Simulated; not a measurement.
Crystal: MnPt.

```
Pt Mn
1.0
     2.83000    0.00000    0.00000
     0.00000    2.83000    0.00000
     0.00000    0.00000    3.66000
Pt Mn
1 1
Cartesian
  1.4150 1.4150 1.8300
  0.0000 0.0000 0.0000
```

| Quantity | Value |
| --- | --- |
| Program | unnamed code |
| Task | relaxation of cell and atoms |
| Functional | RPBE |
| Potentials or basis | all-electron LAPW, scalar-relativistic |
| Basis error allowed | 0.001 eV/atom |
| k mesh | 9 × 9 × 7 |
| Occupations | fermi-dirac, width 0.05 eV |
| Spin | collinear spin, ferromagnetic start |
| Starting moments | [0.0, 4.0] μB |

At the start: volume 14.66 Å³/atom.

**Question.** How do energy, volume and symmetry change on relaxing?

**Answer.** Over 6 steps the energy falls by 48.8 meV/atom and the volume is 15.56 Å³/atom (+6.2 %); space group P4/mmm (No. 123, to 0.05 Å); moment 4.47 μB per cell.

Step by step:
| step | energy change (eV) | largest force (eV/Å) | volume (Å³) |
| --- | --- | --- | --- |
| 1 | 0.0000 | 0.0000 | 29.31 |
| 2 | -0.0735 | 0.0000 | 31.93 |
| 3 | -0.0940 | 0.0000 | 31.37 |
| 4 | -0.0973 | 0.0000 | 31.08 |
| 5 | -0.0975 | 0.0000 | 31.12 |
| 6 | -0.0976 | 0.0000 | 31.12 |

Final structure:
```
Pt Mn
1.0
     2.98688    0.00000    0.00000
     0.00000    2.98688    0.00000
     0.00000    0.00000    3.48799
Pt Mn
1 1
Direct
  0.50000 0.50000 0.50000
  0.00000 0.00000 0.00000
```

Run time: the RPBE cell relaxation behind this (2 atoms in its input) needed 5.2 min (wall time) on 2 threads of Intel Xeon at 2.5 GHz (Skylake/Cascade Lake), with a peak memory of 0.64 GiB. Command: `dft run input.yaml --threads 2 --pin off --max-ram 6144MiB --backend cpu --events-out ev --progress --plain --runs-dir out`. The host was shared, and the program was a development build.
